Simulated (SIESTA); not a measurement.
# CdO (Monteponite) (Fm-3m) in SIESTA: settings compared, part 2 of 2

SIESTA 5.4.2. Earlier steps stand in the parts before.

## Step 4: Single point, PBE, 12.19 Å³/atom

Contents of CdO.fdf:

```
SystemName                      Monteponite
SystemLabel                     CdO
NumberOfSpecies                 2
NumberOfAtoms                   2
%block ChemicalSpeciesLabel
  1  48 Cd
  2   8 O
%endblock ChemicalSpeciesLabel

LatticeConstant                 1.0 Ang
%block LatticeVectors
     0.0000000000     2.3015375624     2.3015375624
     2.3015375624     0.0000000000     2.3015375624
     2.3015375624     2.3015375624     0.0000000000
%endblock LatticeVectors
AtomicCoordinatesFormat         Fractional
%block AtomicCoordinatesAndAtomicSpecies
     0.0000000000     0.0000000000     0.0000000000  1  Cd
     0.5000000000     0.5000000000     0.5000000000  2  O
%endblock AtomicCoordinatesAndAtomicSpecies

%block kgrid.MonkhorstPack
   10   0   0  0.0
    0  10   0  0.0
    0   0  10  0.0
%endblock kgrid.MonkhorstPack
XC.Functional                   GGA
XC.Authors                      PBE
PAO.BasisSize                   DZP
PAO.EnergyShift                 0.002 Ry
Mesh.Cutoff                     800 Ry
OccupationFunction              FD
ElectronicTemperature           0.05 eV
MaxSCFIterations                120
SCF.MustConverge                false
SCF.Mixer.Method                Pulay
SCF.Mixer.Weight                0.25
SCF.Mixer.History               8
SCF.DM.Tolerance                5.0e-05
SCF.H.Tolerance                 1.0e-03 eV
WriteForces                     true
Charge.Mulliken                 end
```

Potentials or basis: SPMS 1.0 (PBE files) or PseudoDojo by element, DZP (energy shift 0.002 Ry).

Command:

```
siesta < CdO.fdf > CdO.out 2>&1
```

The run converged. Its results:

* Free energy: -5015.5569 eV
* Pressure: 17.8 GPa
* Band gap on the k mesh: none (metal or under the smearing width)

Caveat: semicore shells carry a single zeta, which can move pressures by several GPa and volumes by a few percent; the valence orbitals were made in a potential fitted to the semicore shell under them, which widens gaps by tenths of an eV or more; the basis of atomic orbitals isn't converged, which shifts pressures, moduli and gaps.

## Step 5: Single point, PBE, 12.45 Å³/atom

Edit CdO.fdf of step 4 so:

```diff
@@ -11,5 +11,5 @@
 %block LatticeVectors
-     0.0000000000     2.3015375624     2.3015375624
-     2.3015375624     0.0000000000     2.3015375624
-     2.3015375624     2.3015375624     0.0000000000
+     0.0000000000     2.3177461075     2.3177461075
+     2.3177461075     0.0000000000     2.3177461075
+     2.3177461075     2.3177461075     0.0000000000
 %endblock LatticeVectors
```

Command:

```
siesta CdO.fdf > CdO.out 2>&1
```

Results (log left out):

- Free energy: -5015.6075 eV
- Pressure: 13.3 GPa
- Band gap on the k mesh: none (metal or under the smearing width)

Caveat: semicore shells carry a single zeta, which can move pressures by several GPa and volumes by a few percent; the valence orbitals were made in a potential fitted to the semicore shell under them, which widens gaps by tenths of an eV or more; the basis of atomic orbitals isn't converged, which shifts pressures, moduli and gaps.

## Step 6: Single point, PBE, 12.71 Å³/atom

Edit CdO.fdf of step 5 so:

```diff
@@ -11,5 +11,5 @@
 %block LatticeVectors
-     0.0000000000     2.3177461075     2.3177461075
-     2.3177461075     0.0000000000     2.3177461075
-     2.3177461075     2.3177461075     0.0000000000
+     0.0000000000     2.3337310685     2.3337310685
+     2.3337310685     0.0000000000     2.3337310685
+     2.3337310685     2.3337310685     0.0000000000
 %endblock LatticeVectors
```

Potentials or basis: SPMS 1.0 (PBE files) or PseudoDojo by element, DZP (energy shift 0.002 Ry).

Command:

```
siesta CdO.fdf > CdO.out 2>&1
```

The run converged. Its results:

| Quantity | Value |
| --- | --- |
| Free energy | -5015.6441 eV |
| Pressure | 9.5 GPa |
| Band gap on the k mesh | none (metal or under the smearing width) |

Caveat: semicore shells carry a single zeta, which can move pressures by several GPa and volumes by a few percent; the valence orbitals were made in a potential fitted to the semicore shell under them, which widens gaps by tenths of an eV or more; the basis of atomic orbitals isn't converged, which shifts pressures, moduli and gaps.

## Step 7: Single point, PBE, 12.97 Å³/atom

Edit CdO.fdf of step 6 so:

```diff
@@ -11,5 +11,5 @@
 %block LatticeVectors
-     0.0000000000     2.3337310685     2.3337310685
-     2.3337310685     0.0000000000     2.3337310685
-     2.3337310685     2.3337310685     0.0000000000
+     0.0000000000     2.3495000000     2.3495000000
+     2.3495000000     0.0000000000     2.3495000000
+     2.3495000000     2.3495000000     0.0000000000
 %endblock LatticeVectors
```

Command:

```
siesta CdO.fdf > CdO.out 2>&1
```

The run converged. Its results:

| Property | Result |
| --- | --- |
| Free energy | -5015.6700 eV |
| Pressure | 6.4 GPa |
| Band gap on the k mesh | none (metal or under the smearing width) |

Caveat: semicore shells carry a single zeta, which can move pressures by several GPa and volumes by a few percent; the valence orbitals were made in a potential fitted to the semicore shell under them, which widens gaps by tenths of an eV or more; the basis of atomic orbitals isn't converged, which shifts pressures, moduli and gaps.

## Step 8: Single point, PBE, 13.23 Å³/atom

Edit CdO.fdf of step 7 so:

```diff
@@ -11,5 +11,5 @@
 %block LatticeVectors
-     0.0000000000     2.3495000000     2.3495000000
-     2.3495000000     0.0000000000     2.3495000000
-     2.3495000000     2.3495000000     0.0000000000
+     0.0000000000     2.3650600561     2.3650600561
+     2.3650600561     0.0000000000     2.3650600561
+     2.3650600561     2.3650600561     0.0000000000
 %endblock LatticeVectors
```

Command:

```
siesta < CdO.fdf > CdO.out 2>&1
```

The run converged. Its results:

- Free energy: -5015.6853 eV
- Pressure: 3.1 GPa
- Band gap on the k mesh: none (metal or under the smearing width)

Caveat: semicore shells carry a single zeta, which can move pressures by several GPa and volumes by a few percent; the valence orbitals were made in a potential fitted to the semicore shell under them, which widens gaps by tenths of an eV or more; the basis of atomic orbitals isn't converged, which shifts pressures, moduli and gaps.

## Step 9: Single point, PBE, 13.49 Å³/atom

Edit CdO.fdf of step 8 so:

```diff
@@ -11,5 +11,5 @@
 %block LatticeVectors
-     0.0000000000     2.3650600561     2.3650600561
-     2.3650600561     0.0000000000     2.3650600561
-     2.3650600561     2.3650600561     0.0000000000
+     0.0000000000     2.3804180193     2.3804180193
+     2.3804180193     0.0000000000     2.3804180193
+     2.3804180193     2.3804180193     0.0000000000
 %endblock LatticeVectors
```

Potentials or basis: SPMS 1.0 (PBE files) or PseudoDojo by element, DZP (energy shift 0.002 Ry).

Command:

```
siesta < CdO.fdf > CdO.out 2>&1
```

It converged, with:

```
Free energy            : -5015.6907 eV
Pressure               : 0.4 GPa
Band gap on the k mesh : none (metal or under the smearing width)
```

Caveat: semicore shells carry a single zeta, which can move pressures by several GPa and volumes by a few percent; the valence orbitals were made in a potential fitted to the semicore shell under them, which widens gaps by tenths of an eV or more; the basis of atomic orbitals isn't converged, which shifts pressures, moduli and gaps.

## Step 10: Single point, PBE, 13.75 Å³/atom

Edit CdO.fdf of step 9 so:

```diff
@@ -11,5 +11,5 @@
 %block LatticeVectors
-     0.0000000000     2.3804180193     2.3804180193
-     2.3804180193     0.0000000000     2.3804180193
-     2.3804180193     2.3804180193     0.0000000000
+     0.0000000000     2.3955803263     2.3955803263
+     2.3955803263     0.0000000000     2.3955803263
+     2.3955803263     2.3955803263     0.0000000000
 %endblock LatticeVectors
```

Command:

```
siesta < CdO.fdf > CdO.out 2>&1
```

It converged, with:

```yaml
Free_energy: -5015.6885 eV
Pressure: -1.8 GPa
Band_gap_on_the_k_mesh: none (metal or under the smearing width)
```

Caveat: semicore shells carry a single zeta, which can move pressures by several GPa and volumes by a few percent; the valence orbitals were made in a potential fitted to the semicore shell under them, which widens gaps by tenths of an eV or more; the basis of atomic orbitals isn't converged, which shifts pressures, moduli and gaps.

## Step 11: Equation of state, PBE

This step only gathers the single runs of the series.

Results:

```
Equilibrium volume                      : 13.54 Å³/atom
Bulk modulus                            : 131 GPa
Pressure derivative of the bulk modulus : 4.8 (rough: it moves with the points fitted)
```

Energy against volume, from the lowest point:
```csv
volume (Å³/atom),energy (meV/atom)
12.191,66.89
12.451,41.63
12.710,23.29
12.970,10.37
13.229,2.69
13.488,0.00
13.748,1.14
```

Caveat: semicore shells carry a single zeta, which can move pressures by several GPa and volumes by a few percent; the valence orbitals were made in a potential fitted to the semicore shell under them, which widens gaps by tenths of an eV or more; the basis of atomic orbitals isn't converged, which shifts pressures, moduli and gaps.
